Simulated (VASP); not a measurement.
Wanted: the native input for a VASP 6.6.1 run.

```yaml
Task: relaxation of cell and atoms
Functional: PBE
Dispersion: TS
Potentials_or_basis: VASP PAW PBE potentials, release 64 (Hg, S)
Cutoff: 600 eV
k_mesh: 8 × 8 × 8
Occupations: fermi-dirac, width 0.05 eV
Spin: no spin polarisation
Further_INCAR_settings: ALGO = Normal; EDIFF = 1e-06; IBRION = 2; EDIFFG = -0.005; NSW = 40; ISIF = 3
```

The structure of HgS lies in POSCAR:

```
HgS
1.0
    0.0000000000      2.9258500000      2.9258500000
    2.9258500000      0.0000000000      2.9258500000
    2.9258500000      2.9258500000      0.0000000000
Hg S
1 1
Direct
    0.0000000000      0.0000000000      0.0000000000
    0.7500000000      0.7500000000      0.7500000000
```

Measurements of this composition are mostly on another form, of space group No. 152.

The input as run:

INCAR

```
ALGO = Normal ; EDIFF = 1E-6
EDIFFG = -0.005 ; ENCUT = 600
GGA = PE ; IBRION = 2
ISIF = 3 ; ISMEAR = -1
IVDW = 2 ; LASPH = T
LCHARG = F ; LREAL = F
LWAVE = F ; NELM = 100
NSW = 40 ; PREC = Accurate
SIGMA = 0.05
```

KPOINTS

```
k-points
0
Gamma
  8 8 8
```

Potentials or basis: VASP PAW PBE potentials, release 64 (Hg, S).

Command:

```bash
$ cat potpaw_PBE.64/Hg/POTCAR potpaw_PBE.64/S/POTCAR > POTCAR
$ mpirun -np 1 vasp_std > vasp.out
```

Results of the run:

The relaxed volume is 26.11 Å³/atom and the relaxed cell is a = 4.196 Å, b = 4.196 Å, c = 4.196 Å, α = 60.00°, β = 60.00°, γ = 60.00°. The space group after relaxing (to 0.05 Å) is F-43m (No. 216) and the energy gained by relaxing is 9.1 meV/atom. The ionic steps are 3 and the pressure after relaxing is 0.0 GPa. The band gap on the k mesh is none (metal or under the smearing width) and the hirshfeld charges are Hg +0.24; S -0.24 e. The dispersion energy per atom is -0.256 eV.

Caveat: atom-pairwise D2, TS and ULG terms overbind metals; pairwise dispersion overbinds metals, which lowers pressure and volume.

It took 46 s on 1 thread of Intel(R) Xeon(R) Platinum 8488C (Sapphire Rapids), on a shared host, peak memory 0.22 GiB.
